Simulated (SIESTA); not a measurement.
Write the native input for SIESTA 5.4.2 that does the following.

| Quantity | Value |
| --- | --- |
| Task | band structure |
| Functional | PBE |
| Potentials or basis | PseudoDojo 0.4 standard (PBE files) |
| Basis | SZP (energy shift 0.003 Ry) |
| Grid cutoff | 800 Ry |
| Energy shift | 0.003 Ry |
| k mesh | 11 × 11 × 1 |
| Occupations | fermi-dirac, width 0.05 eV |
| Spin | no spin polarisation |
| dipole correction | yes |

Ir2Ru3, a slab with vacuum:

```
Ru Ir
1.0
     2.72491    0.00000    0.00000
    -1.36246    2.35984    0.00000
     0.00000    0.00000   23.66140
Ru Ir
3 2
Direct
  0.66667 0.33333 0.31697
  0.66667 0.33333 0.50000
  0.66667 0.33333 0.68303
  0.00000 0.00000 0.40849
  0.00000 0.00000 0.59151
```

The input as run:

Ir2Ru3.fdf

```
SystemName                      Ir2Ru3
SystemLabel                     Ir2Ru3
NumberOfSpecies                 2
NumberOfAtoms                   5
%block ChemicalSpeciesLabel
  1  44 Ru
  2  77 Ir
%endblock ChemicalSpeciesLabel

UseStructFile                   true

%block kgrid.MonkhorstPack
   11   0   0  0.0
    0  11   0  0.0
    0   0   1  0.0
%endblock kgrid.MonkhorstPack
XC.Functional                   GGA
XC.Authors                      PBE
PAO.BasisSize                   SZP
PAO.EnergyShift                 0.003 Ry
Mesh.Cutoff                     800 Ry
OccupationFunction              FD
ElectronicTemperature           0.05 eV
Slab.DipoleCorrection           vacuum
MaxSCFIterations                120
SCF.MustConverge                false
SCF.Mixer.Method                Pulay
SCF.Mixer.Weight                0.25
SCF.Mixer.History               8
SCF.DM.Tolerance                5.0e-05
SCF.H.Tolerance                 1.0e-03 eV
WriteForces                     true
Charge.Mulliken                 end
BandLinesScale                  ReciprocalLatticeVectors
%block BandLines
    1    0.000000   0.000000   0.000000  \Gamma
   14    0.500000   0.000000   0.000000  M
    8    0.333333   0.333333   0.000000  K
   16    0.000000   0.000000   0.000000  \Gamma
    2    0.000000   0.000000   0.500000  A
   14    0.500000   0.000000   0.500000  L
    8    0.333333   0.333333   0.500000  H
   16    0.000000   0.000000   0.500000  A
    1    0.500000   0.000000   0.500000  L
    2    0.500000   0.000000   0.000000  M
    1    0.333333   0.333333   0.000000  K
    2    0.333333   0.333333   0.500000  H
%endblock BandLines
```

Ir2Ru3.STRUCT_IN

```
   2.7249110840     0.0000000000     0.0000000000
  -1.3624555420     2.3598422218     0.0000000000
   0.0000000000     0.0000000000    23.6613952892
5
1  44    0.6666666700     0.3333333400     0.3169720090
2  77    0.0000000000     0.0000000000     0.4084860045
1  44    0.6666666700     0.3333333400     0.5000000000
2  77    0.0000000000     0.0000000000     0.5915139955
1  44    0.6666666700     0.3333333400     0.6830279910
```

Potentials or basis: PseudoDojo 0.4 standard (PBE files), SZP (energy shift 0.003 Ry).

Launch:

```console
$ siesta < Ir2Ru3.fdf > Ir2Ru3.out 2>&1
```

It gave:

- Largest force: 0.261 eV/Å
- Band gap on the k mesh: none (metal or under the smearing width)

Caveat: the valence orbitals were made in a potential fitted to the semicore shell under them, which widens gaps by tenths of an eV or more; spin-orbit coupling is left out, which moves the levels of the heavy elements; the basis of atomic orbitals isn't converged, which shifts pressures, moduli and gaps.

It took 2.1 min on 1 thread of Arm Neoverse V2, on a shared host, peak memory 0.58 GiB.
